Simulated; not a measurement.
A plane-wave DFT run (scalar-relativistic PAW potentials unless the input names others): input and command.

```yaml
crystal:
  lattice:
    - [2.5009056136, 0.0, 0.0]
    - [0.0, 2.5009056136, 0.0]
    - [0.0, 0.0, 2.7036817444]
  atoms:
    - { symbol: As, position: [0.5, 0.5, 0.5] }
basis:
  ecutwfc: 420
kpoints:
  mp_grid: { grid: [18, 18, 18] }
hamiltonian:
  xc: pbe
scf:
  occupations: { method: gaussian, width: 0.15 }
  max_iter: 75
output:
  forces: true
  eigenvalues: true
  stress: true
total_charge: 0.5
```

```bash
dft run input.yaml --threads 1 --pin off --max-ram 1228MiB --backend cpu --events-out ev --progress --plain --runs-dir out
```

Abridged log:
```
Pseudopotentials: kind: paw
Pseudopotential: As, paw, valence charge 15, recommended cutoff 420 eV (normal)
Functional definition: PBE
Crystal: 1 atom, lattice volume = 16.910 Å³
Basis set: ecut = 420 eV, 321 PW (Γ), exchange–correlation on 36×36×40 points (8 copies of the dense FFT grid, shifted against one another)
Bands: 12, of which v1, the nominal top of the filled ones, is band 7 counted from 1 (6 counted from 0)
Symmetry: 16 space group operations
Space group: P4/mmm (ITA 123), of the structure as read, at distance tolerance 2.6e-5 Å
k-points: 550 of 5832
Initial density: superposition of atomic densities (neutral atoms scaled as one to the charged cell's electrons: chi_scale 0, normalization atom), corrected by the library's trained network
Initial wavefunctions: pseudopotential atomic-orbital guess
Functional: x = pbe(κ = 0.804, μ = 0.21951497), c = pbe(β = 0.06672455)
SCF iter   1: F=—  HF=-4863.545985 eV  |F-HF|=—  |Δ(HF+E_count)|=         —  Δρ=1.01e-1  dr2=1.20e0  ethr=1.77e-3  ⟨swp⟩=5.1  Hψ=39513  notcnv=0
SCF iter   2: F=—  HF=-4863.110843 eV  |F-HF|=—  |Δ(HF+E_count)|=   4.35e-1  Δρ=6.18e-2  dr2=4.95e-1  ethr=1.77e-3  ⟨swp⟩=2.2  Hψ=13585  notcnv=0  defer=308
SCF iter   3: F=—  HF=-4862.798246 eV  |F-HF|=—  |Δ(HF+E_count)|=   3.13e-1  Δρ=5.37e-3  dr2=4.77e-3  ethr=1.77e-3  ⟨swp⟩=2.6  Hψ=13216  notcnv=0  defer=308
SCF iter   4: F=—  HF=-4862.790376 eV  |F-HF|=—  |Δ(HF+E_count)|=   7.87e-3  Δρ=2.00e-3  dr2=2.30e-4  ethr=3.29e-5  ⟨swp⟩=2.0  Hψ=12612  notcnv=0  defer=308
SCF iter   5: F=—  HF=-4862.790573 eV  |F-HF|=—  |Δ(HF+E_count)|=   1.97e-4  Δρ=2.20e-4  dr2=6.86e-6  ethr=1.59e-6  ⟨swp⟩=2.3  Hψ=10303  notcnv=0  defer=308
SCF iter   6: F=—  HF=-4862.790570 eV  |F-HF|=—  |Δ(HF+E_count)|=   3.04e-6  Δρ=9.90e-6  dr2=8.08e-9  ethr=6.90e-10  ⟨swp⟩=6.1  Hψ=42184  notcnv=0
SCF iter   7: F=-4862.790570 eV  HF=-4862.790570 eV  |F-HF|=1.27e-11  |Δ(HF+E_count)|=   1.29e-8  Δρ=1.14e-6  dr2=2.18e-10  ethr=5.57e-11  ⟨swp⟩=2.3  Hψ=23239  notcnv=0
SCF 1 converged in 7 iterations: F = -4862.790570 eV  dr2 = 2.18e-10
SCF converged after 7 iterations
Free energy (F): -4862.790570 eV
Harris-Foulkes:  -4862.790570 eV  (|F-HF|=1.27e-11)
Internal energy: -4862.785757 eV  (E = F + TS)
E sigma→0 (E₀):  -4862.788163 eV
Entropy (-TS):   -0.004813 eV (-4.813 meV/atom)
Fermi energy:    13.526158 eV
--- Forces (eV/Å), atoms counted from 1 ---
  atom   1  As     0.00000000     0.00000000     0.00000000
--- Stress (GPa, compression-positive) ---
       33.231724       0.000000       0.000000
        0.000000      33.231724       0.000000
        0.000000       0.000000       9.881606
  P = ⅓ Tr σ = 25.4484 GPa (254.484 kbar)
```

Problem. Find the fault.

Solution. The fault is a net charge on a solid that should be neutral, 0.5 electrons a cell too few, offset by a uniform background, so that energy and pressure hang on that convention (total_charge: not typed → 0.5, the first being the value of the sound run). Setting it back cures it. The run converged all the same, with a total energy on another zero, pressure 25.45 GPa (with the neutralising background of the charged cell), largest force 0.000 eV/Å, no gap on the mesh, so convergence alone doesn't show that an input is right. A reference run from the same start on usual settings converged with pressure 23.20 GPa, largest force 0.000 eV/Å, no gap on the mesh.

Run times: 3 timed runs behind this needed 1.5 to 4.1 s of wall time each, on one thread (processor not recorded). The program was a development build.
